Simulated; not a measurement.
## KLi₆BiO₆, a database entry at a rescaled volume

```yaml
crystal:
  lattice:
    - [4.19353, 2.42114, 2.42297]
    - [-4.19353, 2.42114, 2.42297]
    - [0.00000, -4.84227, 2.42297]
  atoms:
    - { symbol: Bi, position: [0.00000, 0.00000, 0.00000] }
    - { symbol: K, position: [0.50000, 0.50000, 0.50000] }
    - { symbol: O, position: [0.27810, 0.91030, 0.27810] }
    - { symbol: O, position: [0.27810, 0.27810, 0.91030] }
    - { symbol: O, position: [0.91030, 0.27810, 0.27810] }
    - { symbol: O, position: [0.72190, 0.08970, 0.72190] }
    - { symbol: O, position: [0.08970, 0.72190, 0.72190] }
    - { symbol: O, position: [0.72190, 0.72190, 0.08970] }
    - { symbol: Li, position: [0.65490, 0.34510, 0.00000] }
    - { symbol: Li, position: [0.00000, 0.65490, 0.34510] }
    - { symbol: Li, position: [0.34510, 0.00000, 0.65490] }
    - { symbol: Li, position: [0.34510, 0.65490, 0.00000] }
    - { symbol: Li, position: [0.00000, 0.34510, 0.65490] }
    - { symbol: Li, position: [0.65490, 0.00000, 0.34510] }
```

Single point with PBE, no spin polarisation. Cutoff 420 eV, PAW datasets, 5×5×5 Γ-centred k mesh, fermi-dirac filling (width 0.1 eV).

Question: What is the band gap?

Answer: The gap is 2.06 eV, direct at the points sampled.

Question: Which atom feels the largest force, and which way?

Answer: The largest is on O4 (and as large on other atoms): 0.60 eV/Å, components (0.00, 0.50, 0.32). It makes 50° with the line to a nearest neighbour, Li9 at 1.94 Å.

Question: Is the cell too large or too small?

Answer: The pressure is 4.9 GPa (compression positive), so with the atoms held at these fractions the cell would first expand.

Question: Describe some of the short contacts.

Answer: O–Li at 1.94 Å: least valence density 0.21 e/Å³ and ELF 0.05 there, a closed-shell (ionic or weak) contact. Bi–O at 2.11 Å: least valence density 0.73 e/Å³ and ELF 0.29 there. K–Li at 3.00 Å: least valence density 0.03 e/Å³ and ELF 0.01 there, so no covalent bond. These are pseudo-fields; inside the PAW spheres they differ from the all-electron ones.

Question: What is the character of the valence top and the conduction bottom?

Answer: Within 0.7 eV of the edges, the states project mainly on O p (98 %) below the gap and on O p (54 %) and Bi s (21 %) above it.

Origin: a database entry at a rescaled volume. 

Timing: the run behind this (14 atoms in its input) took 95 s on one thread (processor not recorded). The program was a development build.
